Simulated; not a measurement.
A crystal relaxed with r2SCAN in a PAW code has space group R3m:H (No. 160) and a = 4.176 Å, c = 20.228 Å.

```json
{"atom": "Ti", "site": "3a", "x": "0.3333", "y": "0.6667", "z": "0.0384"}
{"atom": "Ti", "site": "3a", "x": "0.6667", "y": "0.3333", "z": "0.2124"}
{"atom": "Xx", "site": "3a", "x": "0.6667", "y": "0.3333", "z": "0.3305"}
{"atom": "Ni", "site": "3a", "x": "0.3333", "y": "0.6667", "z": "0.1678"}
{"atom": "Sb", "site": "3a", "x": "0.0000", "y": "0.0000", "z": "0.1237"}
{"atom": "Sb", "site": "3a", "x": "0.3333", "y": "0.6667", "z": "0.2940"}
```

With r2SCAN the valence top lies at F and the conduction bottom at k = (0.281, -0.406, -0.406), 1.09 eV higher; the smallest vertical gap, at F, is 1.25 eV. With HSE06 the valence top lies at Γ and the conduction bottom at k = (0.281, -0.406, -0.406), 1.51 eV higher; the smallest vertical gap, at F, is 1.68 eV. Meshes: r2SCAN 8×8×8, HSE06 4×4×4.

**Question.** Which element is Xx?
A. Fe
B. Ru
C. Os

**Answer.** A. Xx is Fe: Ti₂FeNiSb₂ (R3m) from a database of computed structures. Ti is surrounded by 3 Fe at 2.55 Å and 1 Ni at 2.62 Å and 6 Sb at 2.88–2.96 Å; Ti is surrounded by 1 Fe at 2.39 Å and 3 Ni at 2.57 Å and 6 Sb at 2.92–3.01 Å; Fe is surrounded by 4 Ti at 2.39–2.55 Å and 4 Sb at 2.52–2.56 Å; Ni is surrounded by 4 Sb at 2.55–2.57 Å and 4 Ti at 2.57–2.62 Å; Sb is surrounded by 1 Fe at 2.56 Å and 3 Ni at 2.57 Å and 6 Ti at 2.96–3.01 Å; Sb is surrounded by 3 Fe at 2.52 Å and 1 Ni at 2.55 Å and 6 Ti at 2.88–2.92 Å.

The values are computed, spin-unpolarised, and not measurements.

Spin-orbit coupling is left out, which matters wherever the heavy atoms make up the band edges.

Where an edge lies off the special points, it is a point of the mesh or the k point where a search put PBE's edge or least direct gap, reused for the other functionals, whose own edges may lie a little apart.

Coordinates of k points refer to the reciprocal vectors of the primitive cell of the runs.

Time and hardware: 7 timed runs behind this (inputs of 6 atoms) took 16 s to 2.8 min of wall time each (median 41 s), on 4 threads of Arm Neoverse V1. Among them: PBE band structure, 18 s; PBE relaxation, 25 s; r2SCAN single point, 41 s; r2SCAN relaxation, 1.7 min; HSE06 single point, 2.8 min. Launch command: `dft run input.yaml --threads 4 --pin off --max-ram 5529MiB --backend cpu --events-out ev --progress --plain --runs-dir out`. This isn't a like-for-like benchmark. The hosts were shared, and the program was a development build.
